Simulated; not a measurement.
Crystal: LaH3.

```
CELL_PARAMETERS angstrom
0.00000 2.78648 2.78648
2.78648 0.00000 2.78648
2.78648 2.78648 0.00000
ATOMIC_POSITIONS crystal
La 0.00000 0.00000 0.00000
H 0.25000 0.25000 0.25000
H 0.75000 0.75000 0.75000
H 0.50000 0.50000 0.50000
```

The cell comes from a database or a generator and needn't be the stable form of this composition.

| Quantity | Value |
| --- | --- |
| Program | unnamed code |
| Task | relaxation of cell and atoms |
| Functional | PBE |
| Dispersion | D3(BJ)-ATM |
| Potentials or basis | built-in PAW |
| Cutoff | 420 eV (not typed: the program's choice for these potentials) |
| k mesh | 8 × 8 × 8 |
| Occupations | fermi-dirac, width 0.05 eV |
| Spin | no spin polarisation |

At the start: volume 10.82 Å³/atom.

Problem. Where does the relaxation end?

Solution. It ends after 4 steps and the volume is 10.49 Å³/atom (-3.0 %); space group Fm-3m (No. 225, to 0.05 Å).

The path:
| step | energy change (eV) | largest force (eV/Å) | volume (Å³) |
| --- | --- | --- | --- |
| 1 | 0.0000 | 0.0000 | 43.27 |
| 2 | -0.0110 | 0.0000 | 42.05 |
| 3 | -0.0111 | 0.0000 | 41.96 |
| 4 | -0.0102 | 0.0000 | 41.96 |

Final structure:
```cif
data_structure
_symmetry_space_group_name_H-M 'P 1'
_symmetry_Int_Tables_number 1
_cell_length_a 3.9005
_cell_length_b 3.9005
_cell_length_c 3.9005
_cell_angle_alpha 60.000
_cell_angle_beta 60.000
_cell_angle_gamma 60.000
_cell_volume 41.96
loop_
_atom_site_label
_atom_site_type_symbol
_atom_site_fract_x
_atom_site_fract_y
_atom_site_fract_z
_atom_site_occupancy
La1 La 0.00000 0.00000 0.00000 1
H1 H 0.25000 0.25000 0.25000 1
H2 H 0.75000 0.75000 0.75000 1
H3 H 0.50000 0.50000 0.50000 1
```

Caveat: the plane-wave basis is chosen anew once the cell has moved, so the energies of steps on either side of that aren't comparable; pairwise dispersion overbinds metals, which lowers pressure and volume.

Time and hardware: the run behind this (4 atoms in its input) needed 5.5 s on 2 threads of Arm Neoverse V1, with a peak memory of 0.31 GiB. Launch command: `dft run input.yaml --threads 2 --pin off --max-ram 5632MiB --backend cpu --events-out ev --progress --plain --runs-dir out`. The host was shared, and the program was a development build.
